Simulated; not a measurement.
Runs of the program on SiTe2. The structure is trigonal, space group P-3m1 (No. 164). The conventional cell has a = 3.800 Å, b = 3.800 Å, c = 7.079 Å, α = 90.00°, β = 90.00°, γ = 120.00°. Te (site symmetry 3m) is surrounded by 3 Si at 2.72 Å. Si (site symmetry -3m) is surrounded by 6 Te at 2.72 Å. The cell comes from a database or a generator and needn't be the stable form of this composition.

```tsv
task	level	spin	cell	k mesh	points for each segment of the path	atoms under strain	gap on the mesh (eV)	pressure (GPa)	largest force (eV/Å)
band structure	PBE	SOC, no magnetisation	as given	6 × 6 × 3	14	-	none	(b)	0.24
relaxation of cell and atoms	LDA	off	relaxed	8 × 8 × 4	-	-	none	0.0	0.01
elastic constants	PBEsol	off	as given	6 × 6 × 3	-	clamped	none	(a)	0.05
band structure	LDA	off	as given	8 × 8 × 4	14	-	none	-2.6	-
```

Alike in all rows: potentials or basis built-in PAW; cutoff (eV) 420; smearing fermi-dirac 0.05 eV.

Q: Estimate the missing entries.

A: (a) -1.6; (b) 0.9.

Caveats: the PAW data sets come from PBE, with cores solved anew for the run's functional, which leaves a small shift of forces and pressure (some runs); this functional lacks dispersion, which binds the layers, so the pressure and a relaxed spacing across them are unreliable (some runs); the plane-wave basis is chosen anew once the cell has moved, so the energies of steps on either side of that aren't comparable (some runs); elastic constants of metals need much finer meshes, so these are rough (some runs); spin-orbit coupling is left out, which moves the levels of the heavy elements (some runs).

A k mesh can miss the band edges, and rows without SOC leave out spin-orbit coupling on Te.

A gap of «none» marks a metal or a gap under the smearing width.

Wall time of the runs with 3 atoms in the input: LDA band structure, 9.2 s; PBEsol elastic-constant run, 23 s; LDA cell relaxation, 33 s; PBE band structure with spin-orbit coupling, 79 s. They ran on 2 threads of Intel Xeon at 2.5 GHz (Skylake/Cascade Lake). Launch command: `dft run input.yaml --threads 2 --pin off --max-ram 5632MiB --backend cpu --events-out ev --progress --plain --runs-dir out`. The times give a sense of scale, and aren't a controlled comparison. The hosts were shared, and the program was a development build.
